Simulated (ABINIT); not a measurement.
# Nd (Im-3m) in ABINIT: reference runs

Reference runs on Nd: the cell as given.

Everything below comes from runs of ABINIT 10.8.3 (patched build). Logs are shortened: lines on timing, memory, paths and dates and some standing lists are left out, and cuts for length are marked. The log counts tension as positive stress, the text compression.

**1. The structure**

Symmetry: Im-3m, No. 229, cubic system. Conventional cell: a = 4.151 Å, b = 4.151 Å, c = 4.151 Å, α = 90.00°, β = 90.00°, γ = 90.00°. Nd (site symmetry m-3m) has 8 Nd at 3.59 Å as nearest neighbours.

This isn't the form of Nd at room conditions, which is double hcp.

**2. Equation of state, PBE, collinear spin, ferromagnetic start**

run.abi

```
ndtset 7
getwfk -1
scalecart1 3*0.9795861087
scalecart2 3*0.9864848297
scalecart3 3*0.9932883884
scalecart4 3*1.0000000000
scalecart5 3*1.0066227096
scalecart6 3*1.0131594038
scalecart7 3*1.0196128224

pp_dirpath "./"
pseudos "Nd.GGA_PBE-JTH.xml"

acell 6.7932243967 6.7932243967 6.7932243967
rprim
    -0.5773502692     0.5773502692     0.5773502692
     0.5773502692    -0.5773502692     0.5773502692
     0.5773502692     0.5773502692    -0.5773502692
ntypat 1
znucl 60
natom 1
typat 1
xred
     0.0000000000     0.0000000000     0.0000000000

ecut 680.284656 eV
pawecutdg 47.0

kptopt 1
ngkpt 9 9 9
nshiftk 1
shiftk 0.0 0.0 0.0

ixc 11

nband 15
occopt 3
tsmear 0.05 eV

nsppol 2
spinat
     0.0000000000     0.0000000000     3.0000000000

nstep 100
tolvrs 1.0e-9

iomode 3
prtwf 1
prtden 0
prteig 0
prtebands 0
```

Potentials or basis: JTH PAW PBE v2.0.

The run is started by

```bash
> abinit run.abi > log 2>&1
```

run.abo:

```text
.Version 10.8.3 of ABINIT
 DATASET    1 : space group Im -3 m (#229); Bravais cI (body-center cubic)
================================================================================
 Values of the parameters that define the memory need for DATASET  1.
     intxc =       0    ionmov =       0      iscf =      17    lmnmax =      32
     lnmax =       8     mgfft =      30  mpssoang =       4    mqgrid =    3001
     natom =       1  nloc_mem =       2    nspden =       2   nspinor =       1
    nsppol =       2      nsym =      48    n1xccc =       1    ntypat =       1
    occopt =       3   xclevel =       2
       mpw =        1374          nfft =       27000          nkpt =          35
 PAW method is used; the additional fine FFT grid is defined by:
   mgfftf=        45    nfftf =     91125
================================================================================
================================================================================

 DATASET    2 : space group Im -3 m (#229); Bravais cI (body-center cubic)
================================================================================
 Values of the parameters that define the memory need for DATASET  2.
     intxc =       0    ionmov =       0      iscf =      17    lmnmax =      32
     lnmax =       8     mgfft =      32  mpssoang =       4    mqgrid =    3001
     natom =       1  nloc_mem =       2    nspden =       2   nspinor =       1
    nsppol =       2      nsym =      48    n1xccc =       1    ntypat =       1
    occopt =       3   xclevel =       2
       mpw =        1413          nfft =       32768          nkpt =          35
 PAW method is used; the additional fine FFT grid is defined by:
   mgfftf=        45    nfftf =     91125
================================================================================
================================================================================
[... 57 lines left out ...]
 DATASET    7 : space group Im -3 m (#229); Bravais cI (body-center cubic)
================================================================================
 Values of the parameters that define the memory need for DATASET  7.
     intxc =       0    ionmov =       0      iscf =      17    lmnmax =      32
     lnmax =       8     mgfft =      32  mpssoang =       4    mqgrid =    3001
     natom =       1  nloc_mem =       2    nspden =       2   nspinor =       1
    nsppol =       2      nsym =      48    n1xccc =       1    ntypat =       1
    occopt =       3   xclevel =       2
       mpw =        1539          nfft =       32768          nkpt =          35
 PAW method is used; the additional fine FFT grid is defined by:
   mgfftf=        45    nfftf =     91125
================================================================================
================================================================================

--------------------------------------------------------------------------------
------------- Echo of variables that govern the present computation ------------
--------------------------------------------------------------------------------
 -outvars: echo values of preprocessed input variables --------
            acell      6.7932243967E+00  6.7932243967E+00  6.7932243967E+00 Bohr
              amu      1.44240000E+02
             ecut      2.50000000E+01 Hartree
           getwfk          -1
              ixc          11
           jdtset        1    2    3    4    5    6    7
         kptrlatt        9    0    0      0    9    0      0    0    9
          kptrlen1     5.98909343E+01
          kptrlen2     6.03127153E+01
          kptrlen3     6.07286782E+01
          kptrlen4     6.11390196E+01
          kptrlen5     6.15439255E+01
          kptrlen6     6.19435726E+01
          kptrlen7     6.23381283E+01
            natom           1
            nband          15
           ndtset           7
            ngfft1         30      30      30
            ngfft2         32      32      32
            ngfft3         32      32      32
            ngfft4         32      32      32
            ngfft5         32      32      32
            ngfft6         32      32      32
            ngfft7         32      32      32
          ngfftdg          45      45      45
             nkpt          35
           nspden           2
           nsppol           2
            nstep         100
             nsym          48
           ntypat           1
           occopt           3
        pawecutdg      4.70000000E+01 Hartree
         pawxcdev           0
           prtden           0
        prtebands           0
           prteig           0
            rprim1    -5.6556430356E-01  5.6556430356E-01  5.6556430356E-01
                       5.6556430356E-01 -5.6556430356E-01  5.6556430356E-01
                       5.6556430356E-01  5.6556430356E-01 -5.6556430356E-01
            rprim2    -5.6954728199E-01  5.6954728199E-01  5.6954728199E-01
                       5.6954728199E-01 -5.6954728199E-01  5.6954728199E-01
                       5.6954728199E-01  5.6954728199E-01 -5.6954728199E-01
            rprim3    -5.7347531844E-01  5.7347531844E-01  5.7347531844E-01
                       5.7347531844E-01 -5.7347531844E-01  5.7347531844E-01
                       5.7347531844E-01  5.7347531844E-01 -5.7347531844E-01
            rprim4    -5.7735026920E-01  5.7735026920E-01  5.7735026920E-01
                       5.7735026920E-01 -5.7735026920E-01  5.7735026920E-01
                       5.7735026920E-01  5.7735026920E-01 -5.7735026920E-01
            rprim5    -5.8117389237E-01  5.8117389237E-01  5.8117389237E-01
                       5.8117389237E-01 -5.8117389237E-01  5.8117389237E-01
                       5.8117389237E-01  5.8117389237E-01 -5.8117389237E-01
            rprim6    -5.8494785453E-01  5.8494785453E-01  5.8494785453E-01
                       5.8494785453E-01 -5.8494785453E-01  5.8494785453E-01
                       5.8494785453E-01  5.8494785453E-01 -5.8494785453E-01
            rprim7    -5.8867373749E-01  5.8867373749E-01  5.8867373749E-01
                       5.8867373749E-01 -5.8867373749E-01  5.8867373749E-01
                       5.8867373749E-01  5.8867373749E-01 -5.8867373749E-01
          spgroup         229
           spinat      0.0000000000E+00  0.0000000000E+00  3.0000000000E+00
           tolvrs      1.00000000E-09
           tsmear      1.83746611E-03 Hartree
            typat      1
           useylm           1
            znucl       60.00000

================================================================================

 chkinp: Checking input parameters for consistency, jdtset=   1.

 chkinp: Checking input parameters for consistency, jdtset=   2.

 chkinp: Checking input parameters for consistency, jdtset=   3.

 chkinp: Checking input parameters for consistency, jdtset=   4.

 chkinp: Checking input parameters for consistency, jdtset=   5.

 chkinp: Checking input parameters for consistency, jdtset=   6.

 chkinp: Checking input parameters for consistency, jdtset=   7.

================================================================================
== DATASET  1 ==================================================================
[... 13 lines left out ...]
 Real(R)+Recip(G) space primitive vectors, cartesian coordinates (Bohr,Bohr^-1):
 R(1)= -3.8420052  3.8420052  3.8420052  G(1)=  0.0000000  0.1301404  0.1301404
 R(2)=  3.8420052 -3.8420052  3.8420052  G(2)=  0.1301404  0.0000000  0.1301404
 R(3)=  3.8420052  3.8420052 -3.8420052  G(3)=  0.1301404  0.1301404  0.0000000
 Unit cell volume ucvol=  2.2684742E+02 bohr^3
 Angles (23,13,12)=  1.09471221E+02  1.09471221E+02  1.09471221E+02 degrees

 Coarse grid specifications (used for wave-functions):

 getcut: wavevector=  0.0000  0.0000  0.0000  ngfft=  30  30  30
         ecut(hartree)=     25.000   => boxcut(ratio)=   2.00294

 Fine grid specifications (used for densities):

 getcut: wavevector=  0.0000  0.0000  0.0000  ngfft=  45  45  45
         ecut(hartree)=     47.000   => boxcut(ratio)=   2.14360

--- Pseudopotential description ------------------------------------------------
- pspini: atom type   1  psp file is ./Nd.GGA_PBE-JTH.xml
 Pseudopotential format is: paw10
 basis_size (lnmax)=  8 (lmn_size= 32), orbitals=   0   0   1   1   2   2   3   3
 Spheres core radius: rc_sph= 2.50713347
 Shapefunction is SIN type: shapef(r)=[sin(pi*r/rshp)/(pi*r/rshp)]**2
 Radius for shape functions =  2.31598197
 Compensation charge density is not taken into account in XC energy/potential

   9.09702604E+02                                ecore*ucvol(ha*bohr**3)
--------------------------------------------------------------------------------

================================================================================

--- !BeginCycle
iteration_state: {dtset: 1, }
solver: {iscf: 17, nstep: 100, nline: 4, wfoptalg: 10, }
tolerances: {tolvrs: 1.00E-09, }
...

     iter   Etot(hartree)      deltaE(h)  residm     nres2   difmagsph maxmagsph
 ETOT  1  -57.640892110440    -5.764E+01 5.099E-01 2.147E+02 4.139E-01 4.139E-01
 ETOT  2  -60.260445956991    -2.620E+00 1.150E-01 1.093E+03 5.576E+00 5.990E+00
 ETOT  3  -58.435720202078     1.825E+00 2.121E-02 5.562E+02 5.390E-02 5.936E+00
 ETOT  4  -58.592712788722    -1.570E-01 2.446E-02 6.077E+02 1.450E-02 5.950E+00
 ETOT  5  -57.767202480694     8.255E-01 2.422E-02 1.508E+02 8.811E-01 5.069E+00
 ETOT  6  -57.850338538484    -8.314E-02 1.435E-01 2.257E+02 4.064E+00 1.005E+00
 ETOT  7  -57.985541166197    -1.352E-01 5.362E-02 3.790E+02 6.364E-01 3.683E-01
 ETOT  8  -57.974768866371     1.077E-02 8.575E-03 3.694E+02 3.444E-02 4.027E-01
 ETOT  9  -58.116352511463    -1.416E-01 1.574E-02 4.331E+02 8.854E-02 3.142E-01
 ETOT 10  -58.045012937574     7.134E-02 6.051E-01 3.653E+02 5.594E+00 5.908E+00
[... 1360 lines left out ...]
--- !EnergyTermsWithPAWCore
iteration_state     : {dtset: 7, }
comment             : 'Components of total free energy, including PAW core contributions'
Total energy        : -9.62419180472545E+03
Total energy DC     : -9.62419180259480E+03
Total energy (eV)   : -2.61887600503789E+05
Total energy DC (eV): -2.61887600445811E+05
...

 Cartesian components of stress tensor (hartree/bohr^3)
  sigma(1 1)=  1.04833836E-04  sigma(3 2)=  0.00000000E+00
  sigma(2 2)=  1.04833836E-04  sigma(3 1)=  0.00000000E+00
  sigma(3 3)=  1.04833836E-04  sigma(2 1)=  0.00000000E+00

-Cartesian components of stress tensor (GPa)         [Pressure= -3.0843E+00 GPa]
- sigma(1 1)=  3.08431794E+00  sigma(3 2)=  0.00000000E+00
- sigma(2 2)=  3.08431794E+00  sigma(3 1)=  0.00000000E+00
- sigma(3 3)=  3.08431794E+00  sigma(2 1)=  0.00000000E+00

== END DATASET(S) ==============================================================
================================================================================

 -outvars: echo values of variables after computation  --------
            acell      6.7932243967E+00  6.7932243967E+00  6.7932243967E+00 Bohr
           etotal1    -5.7722831184E+01
           etotal2    -5.7722599505E+01
           etotal3    -5.7722305849E+01
           etotal4    -5.7721955716E+01
           etotal5    -5.7721555061E+01
           etotal6    -5.7721109599E+01
           etotal7    -5.7720624231E+01
            fcart1    -0.0000000000E+00 -0.0000000000E+00 -0.0000000000E+00
            fcart2    -0.0000000000E+00 -0.0000000000E+00 -0.0000000000E+00
            fcart3    -0.0000000000E+00 -0.0000000000E+00 -0.0000000000E+00
            fcart4    -0.0000000000E+00 -0.0000000000E+00 -0.0000000000E+00
            fcart5    -0.0000000000E+00 -0.0000000000E+00 -0.0000000000E+00
            fcart6    -0.0000000000E+00 -0.0000000000E+00 -0.0000000000E+00
            fcart7    -0.0000000000E+00 -0.0000000000E+00 -0.0000000000E+00
            rprim1    -5.6556430356E-01  5.6556430356E-01  5.6556430356E-01
                       5.6556430356E-01 -5.6556430356E-01  5.6556430356E-01
                       5.6556430356E-01  5.6556430356E-01 -5.6556430356E-01
            rprim2    -5.6954728199E-01  5.6954728199E-01  5.6954728199E-01
                       5.6954728199E-01 -5.6954728199E-01  5.6954728199E-01
                       5.6954728199E-01  5.6954728199E-01 -5.6954728199E-01
            rprim3    -5.7347531844E-01  5.7347531844E-01  5.7347531844E-01
                       5.7347531844E-01 -5.7347531844E-01  5.7347531844E-01
                       5.7347531844E-01  5.7347531844E-01 -5.7347531844E-01
            rprim4    -5.7735026920E-01  5.7735026920E-01  5.7735026920E-01
                       5.7735026920E-01 -5.7735026920E-01  5.7735026920E-01
                       5.7735026920E-01  5.7735026920E-01 -5.7735026920E-01
            rprim5    -5.8117389237E-01  5.8117389237E-01  5.8117389237E-01
                       5.8117389237E-01 -5.8117389237E-01  5.8117389237E-01
                       5.8117389237E-01  5.8117389237E-01 -5.8117389237E-01
            rprim6    -5.8494785453E-01  5.8494785453E-01  5.8494785453E-01
                       5.8494785453E-01 -5.8494785453E-01  5.8494785453E-01
                       5.8494785453E-01  5.8494785453E-01 -5.8494785453E-01
            rprim7    -5.8867373749E-01  5.8867373749E-01  5.8867373749E-01
                       5.8867373749E-01 -5.8867373749E-01  5.8867373749E-01
                       5.8867373749E-01  5.8867373749E-01 -5.8867373749E-01
           strten1     4.1701995846E-05  4.1701995846E-05  4.1701995846E-05
                       0.0000000000E+00  0.0000000000E+00  0.0000000000E+00
           strten2     5.5139693858E-05  5.5139693858E-05  5.5139693858E-05
                       0.0000000000E+00  0.0000000000E+00  0.0000000000E+00
           strten3     6.7427102759E-05  6.7427102759E-05  6.7427102759E-05
                       0.0000000000E+00  0.0000000000E+00  0.0000000000E+00
           strten4     7.8507044790E-05  7.8507044790E-05  7.8507044790E-05
                       0.0000000000E+00  0.0000000000E+00  0.0000000000E+00
           strten5     8.8344270138E-05  8.8344270138E-05  8.8344270138E-05
                       0.0000000000E+00  0.0000000000E+00  0.0000000000E+00
           strten6     9.7080873149E-05  9.7080873149E-05  9.7080873149E-05
                       0.0000000000E+00  0.0000000000E+00  0.0000000000E+00
           strten7     1.0483383585E-04  1.0483383585E-04  1.0483383585E-04
                       0.0000000000E+00  0.0000000000E+00  0.0000000000E+00
 Calculation completed.
```

Wall time 8.7 min (1 thread of Arm Neoverse V2, shared host); peak memory 0.22 GiB.

Results:

```yaml
Equilibrium_volume: "31.86 Å³/atom (rough: see the caveat)"
Bulk_modulus: 25 GPa (rough)
```

Energy against volume, from the lowest point:
```tsv
volume (Å³/atom)	energy (meV/atom)
33.615	0.00
34.331	6.30
35.046	14.30
35.761	23.82
36.476	34.73
37.191	46.85
37.907	60.05
```

Caveat: pressures at fixed basis lie under the slope of the energies; the magnetic or orbital state may not be the lowest; the minimum lies near or beyond the end of the volumes run; spin-orbit coupling is left out, which moves the levels of the heavy elements. The state reached can hang on the start; a lower one may exist.

**3. Single point, PBE, collinear spin, ferromagnetic start**

run.abi

```
# Pseudopotentials
pp_dirpath "./"
pseudos "Nd.GGA_PBE-JTH.xml"

# Structure
structure "poscar:POSCAR"
natom 1

# Plane-wave basis
ecut 25.0
pawecutdg 47.0

# k points
kptopt 1
ngkpt 9 9 9
nshiftk 1
shiftk 0.0 0.0 0.0

# Exchange and correlation
ixc 11

# Bands and occupations
nband 15
occopt 3
tsmear 0.00183747

# Spin
nsppol 2
spinat
     0.0000000000     0.0000000000     3.0000000000

# SCF cycle
nstep 100
tolvrs 1.0e-9

# Output
iomode 3
prtwf 0
prtden 0
prteig 0
prtebands 0
enunit 1
```

POSCAR

```
Nd
1.0
   -2.0754700287      2.0754700287      2.0754700287
    2.0754700287     -2.0754700287      2.0754700287
    2.0754700287      2.0754700287     -2.0754700287
Nd
1
Direct
    0.0000000000      0.0000000000      0.0000000000  Nd
```

Potentials or basis: JTH PAW PBE v2.0.

The run is started by

```bash
> abinit run.abi > log 2>&1
```

Run time: 2.4 min. Hardware: 1 thread of Arm Neoverse V1, shared host; peak memory 0.19 GiB.

The run converged. Its results:

```yaml
Free_energy: -1570.6944 eV
Pressure: -2.3 GPa
Band_gap_on_the_k_mesh: none (metal or under the smearing width)
Net_moment: 4.09 μB per cell
Site_moments: Nd +3.51 μB
Valence_electrons_inside_the_program's_atomic_spheres: Nd 11.28 (radii [1.3267] Å)
```

Levels at points of the mesh, in eV from the Fermi level:
Spin up:
```tsv
k point	band 7	band 8	band 9	band 10	band 11	band 12
(0.00, 0.00, 0.00)	-0.29	-0.29	0.17	0.17	0.17	0.28
```
Spin down:
```
           k point  band 3  band 4  band 5  band 6  band 7  band 8
(0.00, 0.00, 0.00)  -16.85  -16.85   -3.16    2.00    2.00    2.00
```

Caveat: the magnetic or orbital state may not be the lowest; spin-orbit coupling is left out, which moves the levels of the heavy elements. The state reached can hang on the start; a lower one may exist.

(Part 1 of 2 ends here.)
